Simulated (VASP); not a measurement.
A run of VASP 6.6.1:

Contents of POSCAR:

```
PtS
1.0
    3.4944617300      0.0000000000      0.0000000000
    0.0000000000      3.4944617300      0.0000000000
    0.0000000000      0.0000000000      6.1162938900
Pt S
2 2
Direct
    0.5000000000      0.0000000000      0.5000000000
    0.0000000000      0.5000000000      0.0000000000
    0.0000000000      0.0000000000      0.7500000000
    0.0000000000      0.0000000000      0.2500000000
```

INCAR.step1

```
SYSTEM = PtS
PREC = Accurate ; ENCUT = 520
ISMEAR = -1 ; SIGMA = 0.01
LREAL = .FALSE. ; LASPH = .TRUE.
NELM = 100 ; NBANDS = 24
GGA = PE ; ALGO = Normal
EDIFF = 1E-4 ; LWAVE = .TRUE.
LCHARG = .FALSE.
```

File INCAR.step2:

```
SYSTEM = PtS
PREC = Accurate ; ENCUT = 520
EDIFF = 1E-7 ; ISMEAR = -1
SIGMA = 0.01 ; LREAL = .FALSE.
LASPH = .TRUE. ; NELM = 100
ALGO = Normal ; ISIF = 2
LWAVE = .FALSE. ; LCHARG = .FALSE.
METAGGA = R2SCAN ; LMIXTAU = .TRUE.
NBANDS = 24 ; ISTART = 1
```

Contents of KPOINTS:

```
regular mesh
0
G
  8 8 5
  0 0 0
```

Potentials or basis: VASP PAW PBE potentials, release 64 (Pt, S).

Launch:

```sh
$ cat potpaw_PBE.64/Pt/POTCAR potpaw_PBE.64/S/POTCAR > POTCAR
$ cp INCAR.step1 INCAR
$ mpirun -np 1 vasp_std > vasp.out
$ cp INCAR.step2 INCAR
$ mpirun -np 1 vasp_std > vasp.out
```

Hardware: 1 thread of Intel(R) Xeon(R) Platinum 8259CL CPU @ 2.50GHz (Skylake/Cascade Lake), on a shared host.

Q: How long does it take, and how much memory?

A: Run time: 3.9 min on 1 thread of Intel(R) Xeon(R) Platinum 8259CL CPU @ 2.50GHz (Skylake/Cascade Lake) (shared host), peak memory 0.24 GiB. Counts: scf iterations 9, k points 45.
